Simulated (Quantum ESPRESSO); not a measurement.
**CuF2 under changes of volume**

One of the cells (16.882 Å³/atom); the others are scaled copies at fixed shape and fractional positions:

```xyz
3
Lattice="3.7470 0.0000 0.0000 0.0000 3.7470 0.0000 0.0000 0.0000 3.6073" Properties=species:S:1:pos:R:3 pbc="T T T"
Cu    0.0000    0.0000    0.0000
F     0.0000    1.8735    0.0000
F     1.8735    0.0000    0.0000
```

The cell comes from a database or a generator and needn't be the stable form of this composition.

| Quantity | Value |
| --- | --- |
| Program | Quantum ESPRESSO 7.5 |
| Functional | PBEsol |
| Potentials or basis | GBRV 1.5 PBEsol |
| Cutoff | 762 eV |
| Density cutoff | 6095 eV |
| k mesh | 7 × 7 × 7 |
| Occupations | fermi-dirac, width 0.05 eV |
| Spin | no spin polarisation |

```tsv
volume (Å³/atom)	energy over the lowest point (meV/atom)	pressure (GPa)
15.869	?	?
16.207	0.00	-0.1
16.545	1.37	-1.6
16.882	5.84	-2.9
17.220	13.02	-4.2
17.558	22.63	-5.3
17.895	34.42	-6.2
```

Q: What does the run at 15.869 Å³/atom give?

A: Energy over the lowest point 2.10 meV/atom; pressure 1.7 GPa.

Worked out: A Birch-Murnaghan fit of order 3 (a polynomial in V^(-2/3)) to the other rows has its minimum at 16.23 Å³/atom with B0 = V·E''(V) = 78 GPa and B' = 4.5 at fixed shape and positions, which overstates the stiffness. It gives 2.04 meV/atom at 15.869 Å³/atom, against the run's 2.10, and -dE/dV = 1.9 GPa, against 1.7.

Energies are extrapolated to zero smearing.

Caveats: an odd number of electrons without spin polarisation forces a metal; a magnetic or distorted state may lie lower; the run has no spin polarisation.

Run times: 7 timed runs behind this (PBEsol single point; inputs of 3 atoms) took 8.4 to 9.2 s of wall time each (median 8.7 s), on 2 MPI ranks of AMD EPYC 9R45 (Zen 5). Launch command: `OMP_NUM_THREADS=1 mpirun -n 2 pw.x -nk 2 -in pw.in > pw.out`. The hosts were shared with other jobs.
